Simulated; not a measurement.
Geometry optimisation: input, command and trajectory.

```yaml
crystal:
  lattice:
    - [5.1215088418, 0.0, 0.0]
    - [-2.5607544209, 4.4353567627, 0.0]
    - [0.0, 0.0, 5.6073584823]
  atoms:
    - { symbol: Si, position: [0.0, 0.4833006632, 0.3333333333] }
    - { symbol: Si, position: [0.5166993368, 0.5166993368, 0.0] }
    - { symbol: Si, position: [0.4833006632, 0.0, 0.6666666667] }
    - { symbol: O, position: [0.1733571024, 0.7570414012, 0.528137374] }
    - { symbol: O, position: [0.5836842989, 0.8266428976, 0.8614707073] }
    - { symbol: O, position: [0.2429585988, 0.4163157011, 0.1948040406] }
    - { symbol: O, position: [0.4163157011, 0.2429585988, 0.8051959594] }
    - { symbol: O, position: [0.8266428976, 0.5836842989, 0.1385292927] }
    - { symbol: O, position: [0.7570414012, 0.1733571024, 0.471862626] }
basis:
  ecutwfc: 420
kpoints:
  mp_grid: { grid: [6, 6, 4] }
hamiltonian:
  xc: pbe
scf:
  occupations: { method: gaussian, width: 0.02 }
output:
  forces: true
  stress: true
  eigenvalues: true
relax:
  adjacent_minimum: "off"
  f_tol: 0.01
  max_steps: 30
  cell: { stress_tol: 0.1, fix: [volume] }
```

```bash
dft run input.yaml --threads 2 --pin off --max-ram 5120MiB --backend cpu --events-out ev --progress --plain --runs-dir out
```

The calculation used DFT PBE, scalar-relativistic, plane waves, PAW.

The volume is held at 1.06 times that of the relaxed cell.

Of 9 frames 8 are shown, positions in Å and forces in eV/Å; the SCF threshold varies from step to step. Steps run on the plane waves of an earlier cell, with a Pulay correction in the pressure. The basis is chosen afresh for the last frame, the zero of the energies, and at times for earlier ones too; energy and pressure step there, also at an unchanged geometry.

```xyz
9
Lattice="5.1215 0.0000 0.0000 -2.5608 4.4354 0.0000 0.0000 0.0000 5.6074" Properties=species:S:1:pos:R:3:forces:R:3 pbc="T T T" step=1 free_energy_over_end_meV_per_atom=5.07 pressure_GPa=-5.50
Si   -1.2376    2.1436    1.8691   -0.0046    0.0080    0.0000
Si    1.3231    2.2917    0.0000   -0.0046   -0.0080    0.0000
Si    2.4752    0.0000    3.7382    0.0093    0.0000    0.0000
O    -1.0507    3.3577    2.9615    0.2134   -0.0233   -0.0836
O     0.8725    3.6665    4.8306   -0.1269   -0.1732   -0.0836
O     0.1782    1.8465    1.0923   -0.0866    0.1965   -0.0836
O     1.5100    1.0776    4.5150    0.2134    0.0233    0.0836
O     2.7390    2.5888    0.7768   -0.0866   -0.1965    0.0836
O     3.4333    0.7689    2.6459   -0.1269    0.1732    0.0836
9
Lattice="5.1229 0.0000 0.0000 -2.5615 4.4366 0.0000 0.0000 0.0000 5.6043" Properties=species:S:1:pos:R:3:forces:R:3 pbc="T T T" step=2 free_energy_over_end_meV_per_atom=4.15 pressure_GPa=-5.11
Si   -1.2403    2.1483    1.8681    0.0015   -0.0026    0.0000
Si    1.3212    2.2883    0.0000    0.0015    0.0026    0.0000
Si    2.4806    0.0000    3.7362   -0.0030    0.0000    0.0000
O    -1.0447    3.3617    2.9571    0.1639   -0.0221   -0.0942
O     0.8722    3.6604    4.8252   -0.1011   -0.1309   -0.0942
O     0.1724    1.8510    1.0891   -0.0628    0.1530   -0.0942
O     1.5168    1.0748    4.5152    0.1639    0.0221    0.0942
O     2.7339    2.5856    0.7790   -0.0628   -0.1530    0.0942
O     3.4337    0.7762    2.6471   -0.1011    0.1309    0.0942
9
Lattice="5.1297 0.0000 0.0000 -2.5648 4.4424 0.0000 0.0000 0.0000 5.5895" Properties=species:S:1:pos:R:3:forces:R:3 pbc="T T T" step=3 free_energy_over_end_meV_per_atom=3.83 pressure_GPa=-2.99
Si   -1.2511    2.1670    1.8632    0.2594   -0.4493    0.0000
Si    1.3137    2.2754    0.0000    0.2594    0.4493    0.0000
Si    2.5022    0.0000    3.7264   -0.5188    0.0000    0.0000
O    -1.0174    3.3732    2.9223    0.1255    0.4305    0.2787
O     0.8651    3.6369    4.7855    0.3100   -0.3239    0.2787
O     0.1522    1.8748    1.0591   -0.4356   -0.1065    0.2787
O     1.5475    1.0692    4.5304    0.1255   -0.4305   -0.2787
O     2.7170    2.5677    0.8041   -0.4356    0.1065   -0.2787
O     3.4300    0.8056    2.6672    0.3100    0.3239   -0.2787
9
Lattice="5.1266 0.0000 0.0000 -2.5633 4.4397 0.0000 0.0000 0.0000 5.5963" Properties=species:S:1:pos:R:3:forces:R:3 pbc="T T T" step=4 free_energy_over_end_meV_per_atom=2.63 pressure_GPa=-2.34
Si   -1.2525    2.1694    1.8654   -0.0791    0.1370    0.0000
Si    1.3108    2.2703    0.0000   -0.0791   -0.1370    0.0000
Si    2.5050    0.0000    3.7309    0.1582    0.0000    0.0000
O    -1.0004    3.3881    2.9257   -0.2238   -0.0859   -0.2072
O     0.8711    3.6121    4.7911    0.0375    0.2368   -0.2072
O     0.1293    1.8793    1.0603    0.1863   -0.1508   -0.2072
O     1.5629    1.0517    4.5360   -0.2238    0.0859    0.2072
O     2.6926    2.5604    0.8052    0.1863    0.1508    0.2072
O     3.4343    0.8277    2.6706    0.0375   -0.2368    0.2072
9
Lattice="5.1206 0.0000 0.0000 -2.5603 4.4345 0.0000 0.0000 0.0000 5.6094" Properties=species:S:1:pos:R:3:forces:R:3 pbc="T T T" step=5 free_energy_over_end_meV_per_atom=0.18 pressure_GPa=-2.14
Si   -1.2584    2.1796    1.8698   -0.0001    0.0002    0.0000
Si    1.3019    2.2549    0.0000   -0.0001   -0.0002    0.0000
Si    2.5168    0.0000    3.7396    0.0002    0.0000    0.0000
O    -0.9976    3.4269    2.8862   -0.0053    0.0140   -0.0054
O     0.9063    3.5851    4.7560    0.0148   -0.0024   -0.0054
O     0.0913    1.8571    1.0164   -0.0094   -0.0116   -0.0054
O     1.5627    1.0077    4.5930   -0.0053   -0.0140    0.0054
O     2.6516    2.5774    0.8534   -0.0094    0.0116    0.0054
O     3.4666    0.8495    2.7232    0.0148    0.0024    0.0054
9
Lattice="5.1252 0.0000 0.0000 -2.5626 4.4386 0.0000 0.0000 0.0000 5.5993" Properties=species:S:1:pos:R:3:forces:R:3 pbc="T T T" step=6 free_energy_over_end_meV_per_atom=0.01 pressure_GPa=-1.80
Si   -1.2651    2.1913    1.8664   -0.0009    0.0015    0.0000
Si    1.2975    2.2473    0.0000   -0.0009   -0.0015    0.0000
Si    2.5303    0.0000    3.7329    0.0017    0.0000    0.0000
O    -0.9889    3.4518    2.8601    0.0003    0.0025   -0.0020
O     0.9212    3.5691    4.7266    0.0020   -0.0015   -0.0020
O     0.0678    1.8562    0.9937   -0.0023   -0.0009   -0.0020
O     1.5737    0.9868    4.6056    0.0003   -0.0025    0.0020
O     2.6304    2.5823    0.8727   -0.0023    0.0009    0.0020
O     3.4838    0.8694    2.7391    0.0020    0.0015    0.0020
9
Lattice="5.1249 0.0000 0.0000 -2.5624 4.4383 0.0000 0.0000 0.0000 5.6000" Properties=species:S:1:pos:R:3:forces:R:3 pbc="T T T" step=7 free_energy_over_end_meV_per_atom=-0.01 pressure_GPa=-1.69
Si   -1.2676    2.1955    1.8667    0.0028   -0.0048    0.0000
Si    1.2949    2.2428    0.0000    0.0028    0.0048    0.0000
Si    2.5351    0.0000    3.7333   -0.0055    0.0000    0.0000
O    -0.9846    3.4607    2.8515    0.0044    0.0035    0.0021
O     0.9269    3.5606    4.7181    0.0008   -0.0056    0.0021
O     0.0577    1.8552    0.9848   -0.0052    0.0021    0.0021
O     1.5778    0.9776    4.6152    0.0044   -0.0035   -0.0021
O     2.6201    2.5830    0.8819   -0.0052   -0.0021   -0.0021
O     3.4894    0.8777    2.7485    0.0008    0.0056   -0.0021
9
Lattice="5.1250 0.0000 0.0000 -2.5625 4.4383 0.0000 0.0000 0.0000 5.5998" Properties=species:S:1:pos:R:3:forces:R:3 pbc="T T T" step=9 free_energy_over_end_meV_per_atom=0.00 pressure_GPa=-1.61
Si   -1.2692    2.1984    1.8666   -0.0013    0.0023    0.0000
Si    1.2933    2.2400    0.0000   -0.0013   -0.0023    0.0000
Si    2.5385    0.0000    3.7332    0.0027    0.0000    0.0000
O    -0.9811    3.4674    2.8446    0.0010   -0.0005    0.0001
O     0.9309    3.5543    4.7112   -0.0009   -0.0006    0.0001
O     0.0502    1.8550    0.9780   -0.0001    0.0011    0.0001
O     1.5814    0.9710    4.6218    0.0010    0.0005   -0.0001
O     2.6127    2.5834    0.8886   -0.0001   -0.0011   -0.0001
O     3.4934    0.8840    2.7552   -0.0009    0.0006   -0.0001
```

Time: 50 s on 2 threads of Arm Neoverse V2, with other jobs on the host, peak memory 0.38 GiB.